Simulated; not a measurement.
**CaPd5: response to equal strain of all cell vectors**

One table from this session's results is given with a row withheld; the runs are named, their logs left out.

Computed with an electronic-structure code (DFT PBEsol, scalar-relativistic, plane waves, PAW, unless a step's input says otherwise).

3 further runs of the same task are left out: 3 set aside as unsound or not needed.

**The system as given**

The structure is hexagonal, space group P6/mmm (No. 191). Conventional cell: a = 5.260 Å, b = 5.260 Å, c = 4.381 Å, α = 90.00°, β = 90.00°, γ = 120.00°. Ca (site symmetry 6/mmm) is surrounded by 18 Pd at 3.04 to 3.42 Å. Pd (site symmetry mmm) is surrounded by 8 Pd at 2.63 to 2.67 Å. Pd (site symmetry -6m2) has 9 Pd at 2.67 to 3.04 Å and 3 Ca at 3.04 Å in its first shell of neighbours.

As a file:

```
Ca Pd
1.0
     5.25998    0.00000    0.00000
    -2.62999    4.55528    0.00000
     0.00000    0.00000    4.38106
Ca Pd
1 5
Cartesian
  0.0000 0.0000 0.0000
  2.6300 0.0000 2.1905
  1.3150 2.2776 2.1905
  -1.3150 2.2776 2.1905
  0.0000 3.0369 0.0000
  2.6300 1.5184 0.0000
```

This cell was relaxed beforehand with the same method: volume 17.50 Å³/atom, gap on the mesh none (metal).

The unstrained cell comes from an earlier run at this level (6 atoms, E(σ→0) -36329.0119 eV, gap none (metal)).

Set-up of the first run:

input.yaml

```yaml
crystal:
  lattice:
    - [5.1810826079, 0.0, 0.0]
    - [-2.590541304, 4.4869491575, 0.0]
    - [0.0, 0.0, 4.3153427125]
  atoms:
    - { symbol: Ca, position: [0.0, 0.0, 0.0] }
    - { symbol: Pd, position: [0.5, 0.0, 0.5] }
    - { symbol: Pd, position: [0.5, 0.5, 0.5] }
    - { symbol: Pd, position: [0.0, 0.5, 0.5] }
    - { symbol: Pd, position: [0.3333333333, 0.6666666667, 0.0] }
    - { symbol: Pd, position: [0.6666666667, 0.3333333333, 0.0] }
basis:
  ecutwfc: 420
kpoints:
  mp_grid: { grid: [12, 12, 8] }
hamiltonian:
  xc: pbesol
scf:
  occupations: { method: gaussian, width: 0.1 }
output:
  forces: true
  stress: true
  eigenvalues: true
```

Started as:

```bash
$ dft run input.yaml --threads 1 --pin off --max-ram 2560MiB --backend cpu --events-out ev --progress --plain --runs-dir out
```

Among the steps run: Strain -1.5 %; The cell strained by +1.5 %; Strain -3.0 %; Strain +3.0 %; The cell strained by -4.5 %; At +4.5 %.

One of the session's tables, all rows but one given; the rest of the session is left out.

Lengths are those of the vectors of the cell that was run; stresses in GPa:

| strain (%) | ΔE (meV/atom) | a (Å) | b (Å) | c (Å) |
| --- | --- | --- | --- | --- |
| -4.5 | 165.8 | 5.023 | 5.023 | 4.184 |
| -3.0 | 68.9 | 5.102 | 5.102 | 4.250 |
| -1.5 | ? | ? | ? | ? |
| +0.0 | 0.0 | 5.260 | 5.260 | 4.381 |
| +1.5 | 14.6 | 5.339 | 5.339 | 4.447 |
| +3.0 | 54.4 | 5.418 | 5.418 | 4.512 |
| +4.5 | 115.0 | 5.497 | 5.497 | 4.578 |

**Question.** Estimate the row for strain (%) = -1.5.

Worked estimate for «ΔE (meV/atom)». A straight line through the neighbours (-3.0, 68.9) and (0.0, 0.0) gives 68.9 + (0.0 − 68.9) × (-1.5 + 3.0) / (0.0 + 3.0) = 34.5; a parabola fitted to 4 rows on both sides gives 15.9.

**Answer.** ΔE (meV/atom): 16.1; a (Å): 5.181; b (Å): 5.181; c (Å): 4.315. In «ΔE (meV/atom)» the line misses by +18.4 and the parabola by -0.2.

ΔE is over the unstrained cell. Stress in GPa, positive in compression, on the Cartesian axes of the input. 

Wall time of the runs with 6 atoms in the input: PBEsol single point (7 runs), 27 to 43 s each; PBEsol cell relaxation, 2.6 min. They ran on one thread of Arm Neoverse V1 or Arm Neoverse V2. Each time covers all that its run computed. The hosts were shared, and the program was a development build.
